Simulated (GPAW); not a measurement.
# TiZn3 (Pm-3m) in GPAW: convergence with k mesh

Aim: find how far k mesh must go before the results for TiZn3 settle, at PBEsol. This setting moves, with any that are tied to it; all else stays.

All numbers are computed with GPAW 26.7.0; they aren't measurements. Logs are shortened: lines on timing, memory, paths and dates and some standing lists are left out, and cuts for length are marked. The log counts tension as positive stress, the text compression.

## Step 1: The structure

It takes space group Pm-3m (No. 221, cubic). The conventional cell has a = 3.881 Å, b = 3.881 Å, c = 3.881 Å, α = 90.00°, β = 90.00°, γ = 90.00°. Zn (site symmetry 4/mmm) is surrounded by 8 Zn at 2.74 Å and 4 Ti at 2.74 Å. Ti (site symmetry m-3m) is surrounded by 12 Zn at 2.74 Å.

The cell comes from a database or a generator and needn't be the stable form of this composition.

## Step 2: With k mesh 2 × 2 × 2

Contents of run.py:

```python
from ase.dft.bandgap import bandgap
from ase.io import read, write
from ase.units import GPa
from gpaw import GPAW, PW, setup_paths

setup_paths.insert(0, '.')

atoms = read('TiZn3.xyz')

calc = GPAW(mode=PW(600),
            xc='PBEsol',
            kpts={'size': (2, 2, 2), 'gamma': True},
            occupations={'name': 'fermi-dirac', 'width': 0.05},
            nbands=40,
            convergence={'density': 1e-05, 'energy': 1e-05},
            maxiter=100,
            txt='gpaw.txt')
atoms.calc = calc
energy = atoms.get_potential_energy()
forces = atoms.get_forces()
stress = atoms.get_stress()
calc.write('gs.gpw')
write('result.traj', atoms)
print(f'Energy: {energy:.6f} eV')
print('Forces (eV/A):')
print(forces.round(4))
print('Stress (GPa):', (stress / GPa).round(3))
print('Fermi level:', round(calc.get_fermi_level(), 4), 'eV')
print(f'Gap: {bandgap(calc)[0]:.4f} eV, direct: {bandgap(calc, direct=True)[0]:.4f} eV')
```

Contents of TiZn3.xyz:

```xyz
4
Lattice="3.8808332200 0.0000000000 0.0000000000 0.0000000000 3.8808332200 0.0000000000 0.0000000000 0.0000000000 3.8808332200" Properties=species:S:1:pos:R:3 pbc="T T T"
Zn     1.9404166100      0.0000000000      1.9404166100
Zn     1.9404166100      1.9404166100      0.0000000000
Zn     0.0000000000      1.9404166100      1.9404166100
Ti     0.0000000000      0.0000000000      0.0000000000
```

Potentials or basis: PAW data sets generated in the run's folder for this functional, pw.

On the command line:

```sh
> gpaw-setup -f PBEsol Ti Zn
> OMP_NUM_THREADS=1 python run.py
```

It took 15 s on 1 thread of Arm Neoverse V1, shared host; peak memory 0.17 GiB.

Results:

```
Free energy            : -13.0552 eV
Pressure               : -2.8 GPa
Band gap on the k mesh : none (metal or under the smearing width)
```

## Step 3: With k mesh 3 × 3 × 3

run.py: that of step 2 with these lines changed.

```diff
@@ -11,3 +11,3 @@
             xc='PBEsol',
-            kpts={'size': (2, 2, 2), 'gamma': True},
+            kpts={'size': (3, 3, 3), 'gamma': True},
             occupations={'name': 'fermi-dirac', 'width': 0.05},
```

TiZn3.xyz is that of step 2.

Potentials or basis: PAW data sets generated in the run's folder for this functional, pw.

On the command line:

```sh
> gpaw-setup -f PBEsol Ti Zn
> OMP_NUM_THREADS=1 python run.py
```

Run time: 15 s. Hardware: 1 thread of Arm Neoverse V1, shared host; peak memory 0.17 GiB.

Results:

```yaml
Free_energy: -12.9886 eV
Pressure: -2.4 GPa
Band_gap_on_the_k_mesh: none (metal or under the smearing width)
```

## Step 4: With k mesh 4 × 4 × 4

run.py: that of step 3 with these lines changed.

```diff
@@ -11,3 +11,3 @@
             xc='PBEsol',
-            kpts={'size': (3, 3, 3), 'gamma': True},
+            kpts={'size': (4, 4, 4), 'gamma': True},
             occupations={'name': 'fermi-dirac', 'width': 0.05},
```

TiZn3.xyz is that of step 3.

On the command line:

```sh
> gpaw-setup -f PBEsol Ti Zn
> OMP_NUM_THREADS=1 python run.py
```

Wall time 27 s (1 thread of Arm Neoverse V1, shared host); peak memory 0.18 GiB.

The run converged. Its results:

```
Free energy            : -12.9109 eV
Pressure               : -1.9 GPa
Band gap on the k mesh : none (metal or under the smearing width)
```

## Step 5: With k mesh 5 × 5 × 5

run.py: that of step 4 with these lines changed.

```diff
@@ -11,3 +11,3 @@
             xc='PBEsol',
-            kpts={'size': (4, 4, 4), 'gamma': True},
+            kpts={'size': (5, 5, 5), 'gamma': True},
             occupations={'name': 'fermi-dirac', 'width': 0.05},
```

TiZn3.xyz is that of step 4.

On the command line:

```sh
> gpaw-setup -f PBEsol Ti Zn
> OMP_NUM_THREADS=1 python run.py
```

Wall time 27 s (1 thread of Arm Neoverse V1, shared host); peak memory 0.18 GiB.

Results (log left out):

| Item | Value |
| --- | --- |
| Free energy | -12.9871 eV |
| Pressure | -2.3 GPa |
| Band gap on the k mesh | none (metal or under the smearing width) |

## Step 6: With k mesh 6 × 6 × 6

run.py: that of step 5 with these lines changed.

```diff
@@ -11,3 +11,3 @@
             xc='PBEsol',
-            kpts={'size': (5, 5, 5), 'gamma': True},
+            kpts={'size': (6, 6, 6), 'gamma': True},
             occupations={'name': 'fermi-dirac', 'width': 0.05},
```

TiZn3.xyz is that of step 5.

Potentials or basis: PAW data sets generated in the run's folder for this functional, pw.

On the command line:

```sh
> gpaw-setup -f PBEsol Ti Zn
> OMP_NUM_THREADS=1 python run.py
```

It took 42 s on 1 thread of Arm Neoverse V1, shared host; peak memory 0.19 GiB.

The run converged. Its results:

```
Free energy            : -13.0164 eV
Pressure               : -2.3 GPa
Band gap on the k mesh : none (metal or under the smearing width)
```

## Step 7: With k mesh 8 × 8 × 8

run.py: that of step 6 with these lines changed.

```diff
@@ -11,3 +11,3 @@
             xc='PBEsol',
-            kpts={'size': (6, 6, 6), 'gamma': True},
+            kpts={'size': (8, 8, 8), 'gamma': True},
             occupations={'name': 'fermi-dirac', 'width': 0.05},
```

TiZn3.xyz is that of step 6.

On the command line:

```sh
> gpaw-setup -f PBEsol Ti Zn
> OMP_NUM_THREADS=1 python run.py
```

It took 73 s on 1 thread of Arm Neoverse V1, shared host; peak memory 0.21 GiB.

It converged, with:

* Free energy: -13.0191 eV
* Pressure: -2.3 GPa
* Band gap on the k mesh: none (metal or under the smearing width)

## Step 8: With k mesh 9 × 9 × 9

run.py: that of step 7 with these lines changed.

```diff
@@ -11,3 +11,3 @@
             xc='PBEsol',
-            kpts={'size': (8, 8, 8), 'gamma': True},
+            kpts={'size': (9, 9, 9), 'gamma': True},
             occupations={'name': 'fermi-dirac', 'width': 0.05},
```

TiZn3.xyz is that of step 7.

Potentials or basis: PAW data sets generated in the run's folder for this functional, pw.

On the command line:

```sh
> gpaw-setup -f PBEsol Ti Zn
> OMP_NUM_THREADS=1 python run.py
```

gpaw.txt:

```text
__  _  _
 | _ |_)|_||  |
 |__||  | ||/\| - 26.7.0

Input parameters:
  mode=PW(ecut=600.0),
  convergence={'density': 1e-05, 'energy': 1e-05},
  kpts=MonkhorstPack(size=(9, 9, 9), gamma=True),
  maxiter=100,
  nbands=40,
  occupations=Occupations(name='fermi-dirac', width=0.05),
  xc=XC(name='PBEsol')

Diagonalizing LCAO Hamiltonian
Converting LCAO to pw mode
   .---------.
  /|         |
 * |         |
 |Zn         |
 | |  Zn     |
 | .---------.
 |/    Zn   /
 Ti--------*

Atoms  # Å, Bohr magnetons
|   | symbol |        x |        y |        z |    initial magnetic moments |
|---|--------|----------|----------|----------|-----------------------------|
| 0 |     Zn | 1.940417 | 0.000000 | 1.940417 | ( 0.0000,  0.0000,  0.0000) |
| 1 |     Zn | 1.940417 | 1.940417 | 0.000000 | ( 0.0000,  0.0000,  0.0000) |
| 2 |     Zn | 0.000000 | 1.940417 | 1.940417 | ( 0.0000,  0.0000,  0.0000) |
| 3 |     Ti | 0.000000 | 0.000000 | 0.000000 | ( 0.0000,  0.0000,  0.0000) |

Unit cell  # Å
| periodic |        x |        y |        z |  lengths |    angles |
|----------|----------|----------|----------|----------|-----------|
|      yes | 3.880833 | 0.000000 | 0.000000 | 3.880833 | 90.000000 |
|      yes | 0.000000 | 3.880833 | 0.000000 | 3.880833 | 90.000000 |
|      yes | 0.000000 | 0.000000 | 3.880833 | 3.880833 | 90.000000 |

Number of symmetries: 48
Symmetry operations  # r_c * U_cc + t_c -> r_c
|    | kind |            matrix            |
|----|------|------------------------------|
|  0 |  E   |  1, 0, 0,  0, 1, 0,  0, 0, 1 |
|  1 |  σ   |  1, 0, 0,  0, 1, 0,  0, 0,-1 |
|  2 |  σ   |  1, 0, 0,  0, 0, 1,  0, 1, 0 |
|  3 |  C4  |  1, 0, 0,  0, 0, 1,  0,-1, 0 |
|  4 |  C4  |  1, 0, 0,  0, 0,-1,  0, 1, 0 |
|  5 |  σ   |  1, 0, 0,  0, 0,-1,  0,-1, 0 |
|  6 |  σ   |  1, 0, 0,  0,-1, 0,  0, 0, 1 |
|  7 |  C2  |  1, 0, 0,  0,-1, 0,  0, 0,-1 |
|  8 |  σ   |  0, 1, 0,  1, 0, 0,  0, 0, 1 |
|  9 |  C2  |  0, 1, 0,  1, 0, 0,  0, 0,-1 |
| 10 |  C3  |  0, 1, 0,  0, 0, 1,  1, 0, 0 |
| 11 |  S6  |  0, 1, 0,  0, 0, 1, -1, 0, 0 |
| 12 |  S6  |  0, 1, 0,  0, 0,-1,  1, 0, 0 |
| 13 |  C3  |  0, 1, 0,  0, 0,-1, -1, 0, 0 |
| 14 |  C4  |  0, 1, 0, -1, 0, 0,  0, 0, 1 |
| 15 |  S4  |  0, 1, 0, -1, 0, 0,  0, 0,-1 |
| 16 |  C3  |  0, 0, 1,  1, 0, 0,  0, 1, 0 |
| 17 |  S6  |  0, 0, 1,  1, 0, 0,  0,-1, 0 |
| 18 |  σ   |  0, 0, 1,  0, 1, 0,  1, 0, 0 |
| 19 |  C4  |  0, 0, 1,  0, 1, 0, -1, 0, 0 |
| 20 |  C2  |  0, 0, 1,  0,-1, 0,  1, 0, 0 |
| 21 |  S4  |  0, 0, 1,  0,-1, 0, -1, 0, 0 |
| 22 |  S6  |  0, 0, 1, -1, 0, 0,  0, 1, 0 |
| 23 |  C3  |  0, 0, 1, -1, 0, 0,  0,-1, 0 |
| 24 |  S6  |  0, 0,-1,  1, 0, 0,  0, 1, 0 |
| 25 |  C3  |  0, 0,-1,  1, 0, 0,  0,-1, 0 |
| 26 |  C4  |  0, 0,-1,  0, 1, 0,  1, 0, 0 |
| 27 |  σ   |  0, 0,-1,  0, 1, 0, -1, 0, 0 |
| 28 |  S4  |  0, 0,-1,  0,-1, 0,  1, 0, 0 |
| 29 |  C2  |  0, 0,-1,  0,-1, 0, -1, 0, 0 |
| 30 |  C3  |  0, 0,-1, -1, 0, 0,  0, 1, 0 |
| 31 |  S6  |  0, 0,-1, -1, 0, 0,  0,-1, 0 |
| 32 |  C4  |  0,-1, 0,  1, 0, 0,  0, 0, 1 |
| 33 |  S4  |  0,-1, 0,  1, 0, 0,  0, 0,-1 |
| 34 |  S6  |  0,-1, 0,  0, 0, 1,  1, 0, 0 |
| 35 |  C3  |  0,-1, 0,  0, 0, 1, -1, 0, 0 |
| 36 |  C3  |  0,-1, 0,  0, 0,-1,  1, 0, 0 |
| 37 |  S6  |  0,-1, 0,  0, 0,-1, -1, 0, 0 |
| 38 |  σ   |  0,-1, 0, -1, 0, 0,  0, 0, 1 |
| 39 |  C2  |  0,-1, 0, -1, 0, 0,  0, 0,-1 |
| 40 |  σ   | -1, 0, 0,  0, 1, 0,  0, 0, 1 |
| 41 |  C2  | -1, 0, 0,  0, 1, 0,  0, 0,-1 |
| 42 |  C2  | -1, 0, 0,  0, 0, 1,  0, 1, 0 |
| 43 |  S4  | -1, 0, 0,  0, 0, 1,  0,-1, 0 |
| 44 |  S4  | -1, 0, 0,  0, 0,-1,  0, 1, 0 |
| 45 |  C2  | -1, 0, 0,  0, 0,-1,  0,-1, 0 |
| 46 |  C2  | -1, 0, 0,  0,-1, 0,  0, 0, 1 |
| 47 |  i   | -1, 0, 0,  0,-1, 0,  0, 0,-1 |

BZ-sampling:
  Number of BZ points: 729
  Number of IBZ points: 35

  Monkhorst-Pack size: [9, 9, 9]
  Monkhorst-Pack shift: [0, 0, 0]

K-points  # in reciprocal-cell coordinates
|     |                                coordinates |     weight |
|-----|--------------------------------------------|------------|
|   0 | (  0.00000000,   0.00000000,   0.00000000) | 0.00137174 |
|   1 | (  0.11111111,   0.00000000,   0.00000000) | 0.00823045 |
|   2 | (  0.11111111,   0.11111111,   0.00000000) | 0.01646091 |
|   3 | (  0.11111111,   0.11111111,   0.11111111) | 0.01097394 |
|   4 | (  0.22222222,   0.00000000,   0.00000000) | 0.00823045 |
|   5 | (  0.22222222,   0.11111111,   0.00000000) | 0.03292181 |
|   6 | (  0.22222222,   0.11111111,   0.11111111) | 0.03292181 |
|   7 | (  0.22222222,   0.22222222,   0.00000000) | 0.01646091 |
|   8 | (  0.22222222,   0.22222222,   0.11111111) | 0.03292181 |
|   9 | (  0.22222222,   0.22222222,   0.22222222) | 0.01097394 |
| ... |                                            |            |
|  34 | (  0.44444444,   0.44444444,   0.44444444) | 0.01097394 |

Plane wave coefficients: 1965
Cutoff: 600.0 eV

Spin-components: 1 (collinear spins)
Bands:           40
Projectors:      24
Spin-degeneracy: 2
Datatype:        complex128

Parallelization:
  kpt:    1
  domain: 1
  band:   1

Density:
  Valence electrons: 48.0
  Components: 1
  Grid points: [24 24 24]
  Charge: 0.0  # |e|

Potential:
  Grid points: [24 24 24]

species:
  Zn:
    name:    Zinc
    Z:       30.0
    valence: 12
    core:    18
    charge:  0.0  # [|e|]
    compensation charges:
      type: gauss
      rc: 0.37  # [Å]
      lmax: 2
    cutoffs:
      filter: 2.14  # [Å]
      core: 2.28  # [Å]
    projectors
    | kind |    occ | energy [eV] | rcut [Å] |
    |------|--------|-------------|----------|
    |   4s |  2.000 |      -5.996 |    1.286 |
    |   4p |  0.000 |      -1.076 |    1.270 |
    |   3d | 10.000 |     -10.170 |    1.180 |
    |    s |        |      21.215 |    1.286 |
    |    p |        |      26.135 |    1.270 |
    |    d |        |      17.041 |    1.180 |

    Using partial waves for Zn as LCAO basis

  Ti:
    name:    Titanium
    Z:       22.0
    valence: 12
    core:    10
    charge:  0.0  # [|e|]
    compensation charges:
      type: gauss
      rc: 0.38  # [Å]
      lmax: 2
    cutoffs:
      filter: 2.23  # [Å]
      core: 1.02  # [Å]
    projectors
    | kind |    occ | energy [eV] | rcut [Å] |
    |------|--------|-------------|----------|
    |   3s |  2.000 |     -62.441 |    1.270 |
    |   4s |  2.000 |      -4.477 |    1.270 |
    |   3p |  6.000 |     -38.776 |    1.058 |
    |   4p |  0.000 |      -1.449 |    1.058 |
    |   3d |  2.000 |      -4.275 |    1.058 |
    |    d |        |      22.937 |    1.058 |

    Using partial waves for Ti as LCAO basis

Reference energy: -169665.984478  # eV

eigensolver:
  PPCG
  Converge bands: occupied
  niter=2

density mixing:
  MSR1-Mixer
  Pratt-step length: 0.05
  Maximum mixing coefficient: 0.75
  Old densities: 10
  SVD Regularization: 0.005
  Good broyden scale: 1.0
  Trust region scale: 1.0
  Backstep threshold: 4.0
  History deletion threshold: 6.0
  Fourier metric: weight=20.0, sigma=0.015

occupation numbers:
  Fermi-Dirac:
    width: 0.0500  # eV

poisson solver:
  ecut: 4800.0  # eV

xc functional:
  name: PBEsol with 2 nearest neighbor stencil

convergence criteria:
[... 6 lines left out ...]
|iter     | |      energy | eigst |  dens |
|---------|-|-------------|-------|-------|
|iter:   1| |  -13.945168 | +0.35 |       |
|iter:   2| |  -13.658234 | -1.53 | -1.31 |
|iter:   3| |  -13.050896 | -1.32 | -1.37 |
|iter:   4| |  -13.004283 | -2.51 | -1.76 |
|iter:   5| |  -13.003736 | -3.39 | -2.03 |
|iter:   6| |  -13.006746 | -2.89 | -2.35 |
|iter:   7| |  -13.007101 | -3.76 | -2.99 |
|iter:   8| |  -13.007107c| -6.11 | -3.79 |
|iter:   9| |  -13.007107c| -6.27 | -4.07 |
|iter:  10| |  -13.007107c| -8.10c| -4.95 |
|iter:  11| |  -13.007107c| -9.28c| -5.52c|

Converged in 11 steps
Energy contributions relative to reference atoms: (reference = -169665.984478)

Energy contributions:
  Kinetic:          -6.518534
  Coulomb:          11.271197
  Zero:             -0.130754
  External:          0.000000
  Xc:              -17.615702
  Entropy:          -0.026628
  Spinorbit:         0.000000
  ----------------------------
  Free energy:     -13.020421
  Extrapolated:    -13.007107

dipole moment: (-19.883424, -19.883424, -19.883424)  # |e|*Ang

Fermi level: 7.250
Eigenvalues  # (at kpt = [0.000, 0.000, 0.000])
| band index |      eig [eV] | occ [0-2] |
|------------|---------------|-----------|
|          0 |       -49.199 |     2.000 |
|        ... |               |           |
|         14 |         0.746 |     2.000 |
|         15 |         0.746 |     2.000 |
|         16 |         0.949 |     2.000 |
|         17 |         1.028 |     2.000 |
|         18 |         1.028 |     2.000 |
|         19 |         1.028 |     2.000 |
[... 8 lines left out ...]
|         28 |        12.910 |     0.000 |
|         29 |        12.910 |     0.000 |
|        ... |               |           |
|         39 |        28.422 |     0.000 |

No gap
No difference between direct/indirect transitions

Forces  # eV/Ang
|       x |        y |        z |
|---------|----------|----------|
| 0.00000 |  0.00000 |  0.00000 |  # Zn   0
| 0.00000 |  0.00000 | -0.00000 |  # Zn   1
| 0.00000 |  0.00000 |  0.00000 |  # Zn   2
| 0.00000 | -0.00000 |  0.00000 |  # Ti   3

Stress tensor  # eV/Ang^3
|        x |        y |        z |
|----------|----------|----------|
| 0.014509 | 0.000000 | 0.000000 |
| 0.000000 | 0.014509 | 0.000000 |
| 0.000000 | 0.000000 | 0.014509 |

# Writing to gs.gpw (mode='')
```

stdout:

```text
Energy: -13.007107 eV
Forces (eV/A):
[[ 0.  0.  0.]
 [ 0.  0. -0.]
 [ 0.  0.  0.]
 [ 0. -0.  0.]]
Stress (GPa): [2.325 2.325 2.325 0.    0.    0.   ]
Fermi level: 7.2502 eV
Gap: 0.0000 eV, direct: 0.0000 eV
```

Run time: 73 s. Hardware: 1 thread of Arm Neoverse V1, shared host; peak memory 0.21 GiB.

What came out:

```yaml
Free_energy: -13.0204 eV
Pressure: -2.3 GPa
Band_gap_on_the_k_mesh: none (metal or under the smearing width)
```

## Step 9: Summary

| k mesh | energy less the tightest run, at zero smearing (meV/atom) | pressure (GPa) | SCF cycles | CPU time (s) | peak memory (GiB) |
| --- | --- | --- | --- | --- | --- |
| 2 × 2 × 2 | -3.76 | -2.78 | 11 | 15 | 0.17 |
| 3 × 3 × 3 | 9.09 | -2.36 | 10 | 15 | 0.17 |
| 4 × 4 × 4 | 29.91 | -1.87 | 11 | 27 | 0.18 |
| 5 × 5 × 5 | 9.27 | -2.27 | 11 | 27 | 0.18 |
| 6 × 6 × 6 | 1.79 | -2.32 | 10 | 42 | 0.19 |
| 8 × 8 × 8 | 0.70 | -2.29 | 11 | 73 | 0.21 |
| 9 × 9 × 9 | 0.00 | -2.32 | 11 | 73 | 0.21 |

Against the tightest run, the energy stays within 1 meV/atom from 8 × 8 × 8 on; the pressure stays within 0.1 GPa from 5 × 5 × 5 on. Meshes of other sizes hit other points, so gaps and Fermi surfaces needn't settle smoothly. The tightest run that finished is the yardstick and may itself not be fully converged.
